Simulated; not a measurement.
SiF4 on a (111) slab of Ag (Fm-3m (No. 225)), 3 planes, outer planes Ag (top) and Ag (bottom), 1 a cell of 28.7 Å², relaxed and still whole (its atoms last):

```xyz
17
Lattice="5.7607 0.0000 0.0000 -2.8803 4.9889 0.0000 0.0000 0.0000 24.5165" Properties=species:S:1:pos:R:3 pbc="T T T"
Ag    1.4402    0.8315    8.0000
Ag    0.0000    3.3259    8.0000
Ag    4.3205    0.8315    8.0000
Ag    2.8803    3.3259    8.0000
Ag    2.8800    1.6635   10.3627
Ag    1.4399    4.1575   10.3658
Ag    0.0002    1.6636   10.3641
Ag   -1.4404    4.1579   10.3622
Ag   -1.4403    2.4960   12.7179
Ag    0.0003    0.0012   12.7294
Ag    1.4401    2.4942   12.7320
Ag    2.8786    0.0012   12.7220
Si   -1.8828    1.2725   16.7851
F    -3.0971    1.6993   17.6959
F    -0.6588    0.8495   17.6845
F    -1.4625    2.4987   15.8855
F    -2.3117    0.0440   15.8931
```

Computed with an electronic-structure code, DFT PBE+D3(BJ), scalar-relativistic, plane waves, PAW. Settings: cutoff 420 eV, Γ-centred mesh 4×4×1 on the computed 17-atom cell, Gaussian smearing of 0.10 eV; no spin polarisation. A dipole correction removes the field between periodic images along c.

It binds with 0.27 eV a molecule against the clean slab and the free molecule (no zero-point or thermal terms); its shortest contact is F–Ag 3.17 Å. Take first-order desorption with no barrier to adsorption, no reaction on the face and an assumed prefactor of 10^13 s⁻¹.

Q: How long does a molecule stay at 400 K?

A: τ = ν⁻¹·exp(E/k_BT) with k_BT = 0.0345 eV: E/k_BT = 7.8, so τ ≈ 3×10^-10 s. At about one hit a site a second (10⁻⁶ mbar) the coverage is near τ × 1 s⁻¹, so a layer needs more than atmospheric pressure.

Q: Where does its peak lie in a desorption experiment heated at 2 K/s?

A: The peak obeys E/(k_B·T_p²) = (ν/β)·exp(−E/k_BT_p). Solving gives T_p ≈ 103 K (E/k_BT_p = 30.5). An error of 0.1 eV in E moves it by about 38 K, and larger molecules have larger prefactors, which lowers it.

Q: Is this physisorption or chemisorption?

A: The tightest contact, F–Ag 3.17 Å, is 1.57 times the sum of covalent radii, and deformation and lateral interaction add up to -0.04 eV; under 0.01 e cross the plane between them. This is physisorption.

Spin polarisation was left out, and a magnetic state may lie lower.

Wall times, where recorded: PBE+D3(BJ) cell relaxation, 3.1 s on 4 threads; PBE+D3(BJ) single point (3 runs, 5 to 17 atoms), 3.5 to 33 s each on 4 threads; PBE+D3(BJ) relaxation (4 runs, 5 to 17 atoms), 25 s to 6 min each on 1 to 4 threads. They ran on Arm Neoverse V1 or Arm Neoverse V2 (where recorded). Launch command of the longest: `dft run input.yaml --threads 4 --pin off --max-ram 10240MiB --backend cpu --events-out ev --progress --plain --runs-dir out`. This isn't a like-for-like benchmark. Some hosts were shared with other jobs. The program was a development build.
